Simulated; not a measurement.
# Si with phosphorus replacing Si: Gradients around a point defect

Defect: phosphorus replacing Si, cell charge +1, 54 atoms; a supercell of Si (diamond type, Fd-3m) built from a structure deposited in the COD, with the ions relaxed around the defect (PBE).

Space group F-43m (No. 216); a = 16.2921 Å.

```csv
site,Wyckoff,site symmetry,x,y,z
P,4a,-43m,0.0000,0.0000,0.0000
Si2,48h,..m,0.1667,0.0012,0.1667
Si5,16e,.3m,0.3335,0.8335,0.1665
Si9,16e,.3m,0.6668,0.6668,0.3332
Si15,24f,2.mm,0.5000,0.6663,0.5000
Si28,16e,.3m,0.0834,0.9166,0.0834
Si29,24g,2.mm,0.2500,0.9161,0.2500
Si33,48h,..m,0.5833,0.7494,0.4167
Si41,16e,.3m,0.4167,0.5833,0.4167
Si54,4c,-43m,0.7500,0.2500,0.7500
```

One atom of each set is listed; the run and its k-mesh use a cell of 54 atoms with edges of 11.52, 11.52, 11.52 Å.

The numbers come from a DFT calculation (PBE, plane waves and PAW (field gradients read without the response of the frozen cores, which leaves them typically 4 to 6 % off), scalar-relativistic, 420 eV cutoff, Γ-centred 3×3×3 k-points, Fermi–Dirac smearing 0.01 eV, cell charge +1).

V_zz is the principal component of the electric field gradient with the largest magnitude, and η = (V_xx − V_yy)/V_zz.

(1) List the sites by distance from the defect with their parameters.

## Answers

(1) The run is not spin-polarised.

| site | atoms alike | distance (Å) | V_zz (10²¹ V/m²) | η |
| --- | --- | --- | --- | --- |
| P | 1 | 0.00 | 0.00 | – |
| Si28 | 4 | 2.35 | 4.66 | 0.00 |
| Si2 | 12 | 3.84 | 0.82 | 0.49 |
| Si33 | 12 | 4.51 | -0.19 | 0.82 |
| Si15 | 6 | 5.44 | -0.11 | 0.69 |
| Si29 | 6 | 5.92 | 0.61 | 0.78 |
| Si41 | 4 | 7.06 | 0.036 | 0.00 |

The nearest sites are listed, then the nearest (where missing) and the farthest of each element: 7 of 10 sites, with |V_zz| up to 0.13 on the others.

In the pure host every site is cubic and has no gradient, so all of these come from the defect and its images; values under about 0.05 can also be noise of the relaxation.

The impurity has 4 Si at 2.35 Å.

The defect repeats with the cell of 54 atoms, so it feels its images. Si29 and Si41 lie about as near to a second image as to the first, so V_zz and η there (zeros too) aren't those beside a lone defect. The relaxation keeps the site symmetry -43m of the start, so the impurity can't leave its site; a start off the site could end lower. A uniform background compensates the cell's charge. With a gap of 0.5 eV on this mesh, small gradients can still move by 0.1 × 10²¹ V/m² or more as the k-mesh gets denser.

Cost: the run behind this (54 atoms in its input) needed 60 s (wall time) on 4 threads of Arm Neoverse V2, with a peak memory of 3.5 GiB. Launch command: `dft run input.yaml --threads 4 --pin off --max-ram 8192MiB --backend cpu --events-out ev --progress --plain --runs-dir out`. The machine was shared, and the program was a development build.
